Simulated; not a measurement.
# VClO (Pmmn): further runs, part 2 of 2

The steps go on from the part before.

**3. Single point, PBEsol, collinear spin, random start**

File input.yaml:

```yaml
crystal:
  lattice:
    - [3.3, 0.0, 0.0]
    - [0.0, 3.78, 0.0]
    - [0.0, 0.0, 7.91]
  atoms:
    - { symbol: V, position: [0.5, 0.0, 0.8852], spin: 1.82 }
    - { symbol: V, position: [0.0, 0.5, 0.1148], spin: 2.19 }
    - { symbol: Cl, position: [0.0, 0.0, 0.6721] }
    - { symbol: Cl, position: [0.5, 0.5, 0.3279] }
    - { symbol: O, position: [0.0, 0.0, 0.0458] }
    - { symbol: O, position: [0.5, 0.5, 0.9542] }
hamiltonian:
  xc: pbesol
  pseudopotentials: { kind: paw }
magnetization:
  spin_polarized: true
kpoints:
  mp_grid: { grid: [8, 7, 4] }
scf:
  occupations: { method: fermi_dirac, width: 0.05 }
output:
  forces: true
  stress: true
  eigenvalues: true
  write_density: true
  write_potential: true
  elf: true
  volumetric_format: npy
```

Potentials or basis: built-in PAW.

Command:

```
$ dft run input.yaml --threads 2 --pin off --max-ram 5632MiB --backend cpu --events-out ev --progress --plain --runs-dir out
```

Standard output:

```text
Warning: RAYON_NUM_THREADS=2 ignored (pool sized by the plan → 2); use --threads N
Engine: dft, aarch64-unknown-linux-gnu
Pseudopotentials: kind: paw
Pseudopotential: V, paw, valence charge 13, recommended cutoff 420 eV (normal), V.paw
Pseudopotential: Cl, paw, valence charge 7, recommended cutoff 420 eV (normal), Cl.paw
Pseudopotential: O, paw, valence charge 6, recommended cutoff 420 eV (normal), O.paw
Functional definition: PBEsol
  exchange = pbesol_x
  correlation = pbesol_c
Crystal: 6 atoms, lattice volume = 98.669 Å³
Basis set: ecut = 420 eV, 1957 PW (Γ), exchange–correlation on 48×54×108 points (8 copies of the dense FFT grid, shifted against one another)
Bands: 35, of which v1, the nominal top of the filled ones, is band 26 counted from 1 (25 counted from 0)
Symmetry: 4 space group operations
Space group: Pmm2 (ITA 25), of the structure as read, at distance tolerance 4.6e-5 Å
Magnetic group: BNS 25.57 (UNI 155), of the structure as read, at distance tolerance 4.6e-5 Å
k-points: 60 of 224 (time reversal used)
Non-local potential: V, projectors of the file, l = 0: 3, l = 1: 2, l = 2: 3, l = 3: 1
Non-local potential: Cl, projectors of the file, l = 0: 2, l = 1: 2, l = 2: 2
Non-local potential: O, projectors of the file, l = 0: 2, l = 1: 2, l = 2: 1
PAW form: soft (Blöchl's): semilocal exchange-correlation on the pseudo side does not see the compensation charge
PAW frozen core: V, regenerated for the run's functional, and the local potential with it (the file was generated under x = pbe(κ = 0.804, μ = 0.2195149727645171), c = pbe(β = 0.06672455060314922))
PAW frozen core: Cl, regenerated for the run's functional, and the local potential with it (the file was generated under x = pbe(κ = 0.804, μ = 0.2195149727645171), c = pbe(β = 0.06672455060314922))
PAW frozen core: O, regenerated for the run's functional, and the local potential with it (the file was generated under x = pbe(κ = 0.804, μ = 0.2195149727645171), c = pbe(β = 0.06672455060314922))
PAW one-centre angular grid: V, 590 points (default); XC on 64 Gauss nodes
[... 37 lines left out ...]
SCF converged after 23 iterations
Magnetization: 4.0000 μB (28.0000 up, 24.0000 down)
Absolute magnetization: 4.1915 μB (∫|ρ↑−ρ↓|, with the PAW one-centre terms)
Spin contamination: 0.0330 ħ² per cell (⟨S²⟩ above its minimum at these occupations)
Per-site moments (μB) at R_I (Å): [(1.5011742151806275, 0.811481625499087), (1.5011229694131971, 0.811481625499087), (-0.007221913950184401, 0.9729945698953251), (-0.007225248040593946, 0.9729945698953252), (-0.020703038095141294, 0.811481625499087), (-0.02070024710635545, 0.811481625499087)]
Free energy (F): -9019.566569 eV
Harris-Foulkes:  -9019.566569 eV  (|F-HF|=2.10e-8)
Internal energy: -9019.519077 eV  (E = F + TS)
E sigma→0 (E₀):  -9019.542823 eV
Entropy (-TS):   -0.047491 eV (-7.915 meV/atom)
Fermi energy:    7.501211 eV
--- Per-component energies (eV) ---
  E_band       = -590.247520
  E_kinetic    = 1338.370146
  E_local      = -6491.022678  (includes V_loc(G=0)·N_el)
  E_nonlocal   = 69.382583
  E_hartree    = 2854.527398
  E_xc         = -613.354707
  E_vxc        = -755.142432  (∫ρ·V_xc dr)
  E_paw        = -3762.085933  (= ΣΔE_a)
  E_vpaw       = -460.893315  (= ΣTr[D̂ρ^β])
  E_aug_tail   = 0.005665  (compensation charges beyond the density's cutoff)
  E_ewald      = -2415.868349
  E_core_change = 0.526798  (= ΣΔE_core)
  E_smearing   = -0.047491  (= −TS)
  E_closure    = 0.000000  (closes the sum)
  Σ components = -9019.566569   (vs F -9019.566569, Δ=0.00e0)
--- Forces (eV/Å), atoms counted from 1 ---
  atom   1  V      0.00000000     0.00000000     0.29021883
  atom   2  V      0.00000000     0.00000000    -0.29044364
  atom   3  Cl     0.00000000     0.00000000     0.27780206
  atom   4  Cl     0.00000000     0.00000000    -0.27782841
  atom   5  O      0.00000000     0.00000000     0.09320654
  atom   6  O      0.00000000     0.00000000    -0.09308132
  max |Σ_I F_I| component: 1.26e-4 eV/Å
--- Stress (GPa, compression-positive) ---
       -2.182607       0.000000       0.000000
        0.000000      -3.641993       0.000000
        0.000000       0.000000      -2.538108
  P = ⅓ Tr σ = -2.7876 GPa (-27.876 kbar)
--- Band table (eV; the first three rows and the last of 120) ---
  k-point 0 ↑: bands = ["-57.9384", "-57.9140", "-32.0243", "-31.9378", "-31.9362", "-31.8409", "-31.8256", "-31.7664", "-12.7135", "-11.4917", "-8.6567", "-8.5000", "0.3898", "0.7069", "1.2265", "1.2592", "2.9013", "2.9078", "3.7009", "3.8433", "3.8510", "4.1761", "4.2161", "4.6219", "6.3326", "6.6855", "6.8858", "7.2236", "8.1568", "8.5103", "9.1099", "9.6053", "9.6395", "9.8295", "11.3991"]
  k-point 1 ↑: bands = ["-57.9384", "-57.9140", "-32.0243", "-31.9378", "-31.9362", "-31.8409", "-31.8256", "-31.7664", "-12.7131", "-11.4917", "-8.6987", "-8.4564", "0.3899", "0.5913", "1.2277", "1.3828", "2.8800", "3.0585", "3.6580", "3.9056", "3.9162", "3.9992", "4.1598", "4.5728", "6.3327", "6.6867", "6.9031", "7.2235", "8.1170", "8.5494", "9.0773", "9.5328", "9.7217", "9.8839", "11.7004"]
  k-point 2 ↑: bands = ["-57.9384", "-57.9140", "-32.0243", "-31.9378", "-31.9362", "-31.8409", "-31.8256", "-31.7664", "-12.7126", "-11.4917", "-8.7292", "-8.4243", "0.3897", "0.5057", "1.2286", "1.4725", "2.8599", "3.3812", "3.6159", "3.6293", "3.9596", "3.9900", "4.1373", "4.5133", "6.3328", "6.6875", "6.9196", "7.2234", "8.0833", "8.5823", "9.0542", "9.4993", "9.7646", "9.9233", "12.3598"]
  k-point 59 ↓: bands = ["-56.0293", "-56.0293", "-30.3262", "-30.3261", "-29.9518", "-29.9517", "-29.9057", "-29.9056", "-11.6018", "-11.6017", "-8.0725", "-8.0725", "0.0973", "0.0973", "2.0080", "2.0080", "2.2567", "2.2568", "2.8292", "2.8292", "3.2962", "3.2962", "3.9190", "3.9190", "8.6010", "8.6011", "9.3890", "9.3890", "9.8428", "9.8428", "10.4846", "10.4846", "11.1565", "11.1565", "14.1221"]
```

Wall time 50 s (2 threads of Arm Neoverse V2, shared host); peak memory 0.68 GiB.

What came out:

| Quantity | Value |
| --- | --- |
| Free energy | -9019.5666 eV |
| Pressure | -2.8 GPa |
| Largest force | 0.290 eV/Å |
| Band gap on the k mesh | none (metal or under the smearing width) |
| Net moment | 4.00 μB per cell |
| Absolute moment | 4.19 μB per cell |
| Site moments | V +1.50; Cl -0.01; O -0.02 μB |

Forces on the atoms (eV/Å):
```
V    0.000  0.000  0.290
V    0.000  0.000 -0.290
Cl   0.000  0.000  0.278
Cl   0.000  0.000 -0.278
O    0.000  0.000  0.093
O    0.000  0.000 -0.093
```

Levels at points of the mesh, in eV from the Fermi level:
Spin up:
```csv
k point,band 26,band 27,band 28,band 29,band 30,band 31
"(0.00, 0.00, 0.00)",-0.82,-0.62,-0.28,0.66,1.01,1.61
"(0.00, 0.00, -0.50)",-0.81,-0.58,-0.28,0.58,1.08,1.55
"(-0.50, 0.00, 0.00)",-0.30,-0.20,-0.20,0.34,0.34,1.69
"(-0.50, 0.00, -0.50)",-0.31,-0.22,-0.22,0.35,0.35,1.58
```
Spin down:
| k point | band 21 | band 22 | band 23 | band 24 | band 25 | band 26 | band 27 | band 28 |
| --- | --- | --- | --- | --- | --- | --- | --- | --- |
| (0.00, 0.00, 0.00) | -3.53 | -3.25 | -3.17 | -2.86 | 0.86 | 1.16 | 1.39 | 1.91 |
| (0.00, 0.00, -0.50) | -3.50 | -3.38 | -3.24 | -2.98 | 0.86 | 1.23 | 1.35 | 1.91 |
| (-0.50, 0.00, 0.00) | -3.98 | -3.98 | -2.99 | -2.99 | 1.49 | 1.49 | 1.88 | 1.88 |
| (-0.50, 0.00, -0.50) | -4.02 | -4.02 | -2.99 | -2.99 | 1.49 | 1.49 | 1.87 | 1.87 |

Caveat: semilocal functionals often make such compounds metallic where correlation or magnetic order opens a gap, which also shifts bond lengths; the PAW data sets come from PBE, with cores solved anew for the run's functional, which leaves a small shift of forces and pressure. With open d or f shells a metallic result of PBEsol can be an artefact of self-interaction; +U or a hybrid may open a gap.

**4. Single point, PBEsol, collinear spin, ferromagnetic start**

input.yaml: that of step 3 with these lines changed.

```diff
@@ -6,4 +6,4 @@
   atoms:
-    - { symbol: V, position: [0.5, 0.0, 0.8852], spin: 1.82 }
-    - { symbol: V, position: [0.0, 0.5, 0.1148], spin: 2.19 }
+    - { symbol: V, position: [0.5, 0.0, 0.8852], spin: 3.5 }
+    - { symbol: V, position: [0.0, 0.5, 0.1148], spin: 3.5 }
     - { symbol: Cl, position: [0.0, 0.0, 0.6721] }
@@ -25,5 +25 @@
   eigenvalues: true
-  write_density: true
-  write_potential: true
-  elf: true
-  volumetric_format: npy
```

Command:

```
$ dft run input.yaml --threads 2 --pin off --max-ram 5632MiB --backend cpu --events-out ev --progress --plain --runs-dir out
```

Wall time 16 s (2 threads of Arm Neoverse V2, shared host); peak memory 0.58 GiB.

It converged, with:

```
Free energy            : -9019.5666 eV
Pressure               : -2.8 GPa
Largest force          : 0.290 eV/Å
Band gap on the k mesh : none (metal or under the smearing width)
Net moment             : 4.00 μB per cell
Absolute moment        : 4.19 μB per cell
Site moments           : V +1.50; Cl -0.01; O -0.02 μB
```

Forces in eV/Å, atoms in the order of the input:
```
V    0.000  0.000  0.290
V    0.000  0.000 -0.290
Cl   0.000  0.000  0.278
Cl   0.000  0.000 -0.278
O    0.000  0.000  0.093
O    0.000  0.000 -0.093
```

Stress tensor (GPa, compression positive):
```
-2.18  0.00  0.00
 0.00 -3.64  0.00
 0.00  0.00 -2.54
```

Levels at points of the mesh, in eV from the Fermi level:
Spin up:
```tsv
k point	band 26	band 27	band 28	band 29	band 30	band 31
(0.00, 0.00, 0.00)	-0.82	-0.62	-0.28	0.66	1.01	1.61
(0.00, 0.00, -0.50)	-0.81	-0.58	-0.28	0.58	1.08	1.55
(-0.50, 0.00, 0.00)	-0.30	-0.20	-0.20	0.34	0.34	1.69
(-0.50, 0.00, -0.50)	-0.31	-0.22	-0.22	0.35	0.35	1.58
```
Spin down:
| k point | band 20 | band 21 | band 22 | band 23 | band 24 | band 25 | band 26 | band 27 | band 28 | band 29 |
| --- | --- | --- | --- | --- | --- | --- | --- | --- | --- | --- |
| (0.00, 0.00, 0.00) | -3.55 | -3.53 | -3.25 | -3.17 | -2.86 | 0.86 | 1.16 | 1.39 | 1.91 | 2.18 |
| (0.00, 0.00, -0.50) | -3.65 | -3.50 | -3.38 | -3.24 | -2.98 | 0.86 | 1.23 | 1.35 | 1.91 | 2.12 |
| (-0.50, 0.00, 0.00) | -4.32 | -3.98 | -3.98 | -2.99 | -2.99 | 1.49 | 1.49 | 1.88 | 1.88 | 2.01 |
| (-0.50, 0.00, -0.50) | -4.33 | -4.02 | -4.02 | -2.99 | -2.99 | 1.49 | 1.49 | 1.87 | 1.87 | 2.02 |

Caveat: semilocal functionals often make such compounds metallic where correlation or magnetic order opens a gap, which also shifts bond lengths; the PAW data sets come from PBE, with cores solved anew for the run's functional, which leaves a small shift of forces and pressure.

**5. Single point, PBEsol, non-collinear spin, random start**

input.yaml: that of step 4 with these lines changed.

```diff
@@ -6,4 +6,4 @@
   atoms:
-    - { symbol: V, position: [0.5, 0.0, 0.8852], spin: 3.5 }
-    - { symbol: V, position: [0.0, 0.5, 0.1148], spin: 3.5 }
+    - { symbol: V, position: [0.5, 0.0, 0.8852], spin: 1.82, spin_axis: [0.064, 1.294, -1.278] }
+    - { symbol: V, position: [0.0, 0.5, 0.1148], spin: 2.19, spin_axis: [0.177, 0.006, 2.183] }
     - { symbol: Cl, position: [0.0, 0.0, 0.6721] }
@@ -16,5 +16,6 @@
 magnetization:
-  spin_polarized: true
+  noncollinear: true
+  spin_orbit: false
 kpoints:
-  mp_grid: { grid: [8, 7, 4] }
+  mp_grid: { grid: [6, 5, 3] }
 scf:
```

Command:

```
$ dft run input.yaml --threads 2 --pin off --max-ram 5632MiB --backend cpu --events-out ev --progress --plain --runs-dir out
```

Wall time 1.9 min (2 threads of Arm Neoverse V2, shared host); peak memory 0.63 GiB.

The run converged. Its results:

```yaml
Free_energy: -9019.5696 eV
Pressure: -2.8 GPa
Largest_force: 0.334 eV/Å
Band_gap_on_the_k_mesh: none (metal or under the smearing width)
Net_moment: 4.00 μB per cell
Absolute_moment: 4.19 μB per cell
```

Forces in eV/Å, atoms in the order of the input:
```
V    0.000  0.000  0.334
V    0.000  0.000 -0.334
Cl   0.000  0.000  0.289
Cl   0.000  0.000 -0.289
O    0.000  0.000  0.180
O    0.000  0.000 -0.181
```

Stress tensor (GPa, compression positive):
```
-2.25  0.00  0.00
 0.00 -3.47  0.00
 0.00  0.00 -2.66
```

Levels at points of the mesh, in eV from the Fermi level:
| k point | band 49 | band 50 | band 51 | band 52 | band 53 | band 54 | band 55 | band 56 |
| --- | --- | --- | --- | --- | --- | --- | --- | --- |
| (0.00, 0.00, 0.00) | -1.16 | -0.81 | -0.61 | -0.27 | 0.66 | 0.86 | 1.02 | 1.17 |
| (-0.50, 0.00, 0.00) | -0.30 | -0.30 | -0.20 | -0.20 | 0.35 | 0.35 | 1.48 | 1.48 |

Moments on the atoms (μB; x, y, z):
```
V   0.25 1.55 0.64
V   0.25 1.55 0.65
Cl  0.01 0.04 0.02
Cl  0.01 0.04 0.02
O   0.04 0.27 0.11
O   0.04 0.27 0.11
```

Caveat: semilocal functionals often make such compounds metallic where correlation or magnetic order opens a gap, which also shifts bond lengths; the PAW data sets come from PBE, with cores solved anew for the run's functional, which leaves a small shift of forces and pressure; the starting moments weren't kept. With open d or f shells a metallic result of PBEsol can be an artefact of self-interaction; +U or a hybrid may open a gap.

**6. Summary**

| spin | k mesh | gap on the mesh (eV) | pressure (GPa) | moment (μB) | largest force (eV/Å) |
| --- | --- | --- | --- | --- | --- |
| collinear, random start | 8 × 7 × 4 | none | -2.8 | 4.00 | 0.29 |
| collinear, ferromagnetic start | 8 × 7 × 4 | none | -2.8 | 4.00 | 0.29 |
| non-collinear, random start | 6 × 5 × 3 | none | -2.8 | 4.00 | 0.33 |

Alike in all rows: task single point; level PBEsol; potentials or basis built-in PAW; cell as given; cutoff (eV) 420; smearing fermi-dirac 0.05 eV.

Every run on the cell as given and a fine mesh finds a metal.

Caveats: semilocal functionals often make such compounds metallic where correlation or magnetic order opens a gap, which also shifts bond lengths; the PAW data sets come from PBE, with cores solved anew for the run's functional, which leaves a small shift of forces and pressure; the starting moments weren't kept (some runs).

Absolute energies hang on the potentials; compare differences alone.
